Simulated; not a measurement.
AlGaN2 under changes of volume

One of the cells (10.910 Å³/atom); the others are scaled copies at fixed shape and fractional positions:

```
Ga Al N
1.0
     3.14088    0.00000    0.00000
     0.00000    3.14088    0.00000
     0.00000    0.00000    4.42384
Ga Al N
1 1 2
Direct
  0.00000 0.00000 0.00000
  0.50000 0.50000 0.50000
  0.00000 0.50000 0.26174
  0.50000 0.00000 0.73826
```

The cell comes from a database or a generator and needn't be the stable form of this composition.

* Program: an electronic-structure code
* Functional: PBE
* Potentials or basis: built-in PAW
* Cutoff: 420 eV (not typed: the program's choice for these potentials)
* k mesh: 9 × 9 × 6
* Occupations: fermi-dirac, width 0.05 eV
* Spin: no spin polarisation

| volume (Å³/atom) | energy over the lowest point (meV/atom) | pressure (GPa) | gap on the mesh (eV) | largest force (eV/Å) |
| --- | --- | --- | --- | --- |
| 10.256 | 52.57 | 19.3 | 3.29 | 0.009 |
| 10.474 | ? | ? | ? | ? |
| 10.692 | 13.99 | 9.3 | 2.98 | 0.000 |
| 10.910 | 4.23 | 5.1 | 2.84 | 0.001 |
| 11.129 | 0.00 | 1.2 | 2.69 | 0.001 |
| 11.347 | 0.80 | -2.3 | 2.55 | 0.001 |
| 11.565 | 6.13 | -5.5 | 2.42 | 0.003 |

Task: What does the run at 10.474 Å³/atom give?

Result: Energy over the lowest point 29.91 meV/atom; pressure 14.1 GPa; gap on the mesh 3.14 eV; largest force 0.003 eV/Å.

Worked out: A Birch-Murnaghan fit of order 3 (a polynomial in V^(-2/3)) to the other rows has its minimum at 11.20 Å³/atom with B0 = V·E''(V) = 183 GPa and B' = 4.2 at fixed shape and positions, which overstates the stiffness. It gives 29.88 meV/atom at 10.474 Å³/atom, against the run's 29.91, and -dE/dV = 14.1 GPa, against 14.1. A straight line through the other rows of the gap, of slope -7.26 eV per unit of ln V (its deformation potential), gives 3.13 eV, against the run's 3.14.

Energies are extrapolated to zero smearing.

Caveats: odd divisions of the mesh miss points on the zone boundary, where band edges often lie, so the gap on the mesh can be too wide.

Spin-orbit coupling on Ga is left out.

Run times: 7 timed runs behind this (PBE single point; inputs of 4 atoms) took 2.2 to 3.1 s of wall time each (median 2.3 s), on 2 threads of Arm Neoverse V1. Launch command: `dft run input.yaml --threads 2 --pin off --max-ram 5120MiB --backend cpu --events-out ev --progress --plain --runs-dir out`. The hosts were shared, so the times are rough. The program was a development build.
